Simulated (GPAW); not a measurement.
A run of GPAW 26.7.0 is set up as follows.

Contents of run.py:

```python
from ase import Atoms
from ase.filters import FrechetCellFilter
from ase.io import write
from ase.optimize import BFGS
from gpaw import GPAW, PW, setup_paths

setup_paths.insert(0, '.')

atoms = Atoms(['Ge', 'Mg', 'Mg', 'Mg', 'Mg', 'Mg'],
              cell=[[0.0, 4.096763, 4.096763],
                    [4.096763, 0.0, 4.096763],
                    [4.096763, 4.096763, 0.0]],
              scaled_positions=[[0.0, 0.0, 0.0],
                                [0.625165, 0.124505, 0.625165],
                                [0.625165, 0.625165, 0.124505],
                                [0.625165, 0.625165, 0.625165],
                                [0.124505, 0.625165, 0.625165],
                                [0.25, 0.25, 0.25]],
              pbc=True)

calc = GPAW(mode=PW(800),
            xc='PBEsol',
            kpts={'size': (4, 4, 4), 'gamma': True},
            occupations={'name': 'fermi-dirac', 'width': 0.05},
            nbands=44,
            convergence={'density': 1e-05, 'forces': 0.0001},
            maxiter=150,
            txt='gpaw.txt')
atoms.calc = calc
opt = BFGS(FrechetCellFilter(atoms), trajectory='relax.traj', logfile='-')
done = opt.run(fmax=0.02, steps=60)
calc.write('gs.gpw')
write('result.traj', atoms)
print('Converged:', done)
print('Cell:', atoms.cell.cellpar().round(4))
print('Volume:', round(atoms.get_volume(), 4))
print(atoms.get_scaled_positions().round(5))
```

Potentials or basis: PAW data sets generated in the run's folder for this functional, pw.

Launch:

```console
$ gpaw-setup -f PBEsol Ge Mg
$ OMP_NUM_THREADS=1 python run.py
```

**Question.** Predict the space group after relaxing (to 0.05 Å).

**Answer.** F-43m (No. 216).

**Question.** Predict the relaxed volume.

**Answer.** 22.54 Å³/atom.

Final structure:
```cif
data_structure
_symmetry_space_group_name_H-M 'P 1'
_symmetry_Int_Tables_number 1
_cell_length_a 5.7613
_cell_length_b 5.7613
_cell_length_c 5.7613
_cell_angle_alpha 60.000
_cell_angle_beta 60.000
_cell_angle_gamma 60.000
_cell_volume 135.22
loop_
_atom_site_label
_atom_site_type_symbol
_atom_site_fract_x
_atom_site_fract_y
_atom_site_fract_z
_atom_site_occupancy
Ge1 Ge 0.00000 0.00000 0.00000 1
Mg1 Mg 0.62521 0.12437 0.62521 1
Mg2 Mg 0.62521 0.62521 0.12437 1
Mg3 Mg 0.62521 0.62521 0.62521 1
Mg4 Mg 0.12437 0.62521 0.62521 1
Mg5 Mg 0.25000 0.25000 0.25000 1
```

Caveat: the real-space grid changes only in steps as the cell moves.

Time and hardware: the PBEsol cell relaxation behind this (6 atoms in its input) took 3 min of wall time on one thread of Arm Neoverse V2. The host was shared with other jobs, which can slow a run.
